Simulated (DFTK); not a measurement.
HfS under changes of volume

One of the cells (17.016 Å³/atom); the others are scaled copies at fixed shape and fractional positions:

```
Hf S
1.0
     3.38520    0.00000    0.00000
    -1.69260    2.93167    0.00000
     0.00000    0.00000    3.42924
Hf S
1 1
Cartesian
  0.0000 0.0000 0.0000
  1.6926 0.9772 1.7146
```

The cell comes from a database or a generator and needn't be the stable form of this composition.

| Item | Value |
| --- | --- |
| Program | DFTK 0.8.2 |
| Functional | PBE |
| Potentials or basis | dojo.nc.sr.pbe.v0_4_1.standard.upf (PBE) |
| Cutoff | 952 eV |
| k mesh | 9 × 9 × 8 |
| Occupations | fermi-dirac, width 0.05 eV |
| Spin | no spin polarisation |

```csv
volume (Å³/atom),energy over the lowest point (meV/atom),pressure (GPa)
15.995,50.79,13.8
16.336,26.13,9.5
16.676,10.01,5.7
17.016,1.55,2.3
17.357,0.00,-0.8
17.697,4.65,-3.6
18.037,?,?
```

Problem. What does the run at 18.037 Å³/atom give?

Solution. Energy over the lowest point 14.87 meV/atom; pressure -6.0 GPa.

Worked out: A Birch-Murnaghan fit of order 3 (a polynomial in V^(-2/3)) to the other rows has its minimum at 17.27 Å³/atom with B0 = V·E''(V) = 153 GPa and B' = 4.2 at fixed shape and positions, which overstates the stiffness. It gives 14.92 meV/atom at 18.037 Å³/atom, against the run's 14.87, and -dE/dV = -6.1 GPa, against -6.0.

Energies are extrapolated to zero smearing.

Timing: 7 timed runs behind this (PBE single point; inputs of 2 atoms) took 64 s to 1.9 min of wall time each (median 80 s), on one thread of Intel Xeon 6975P-C (Granite Rapids). Launch command: `julia --threads=1 run.jl`. The hosts were shared, so the times are rough.
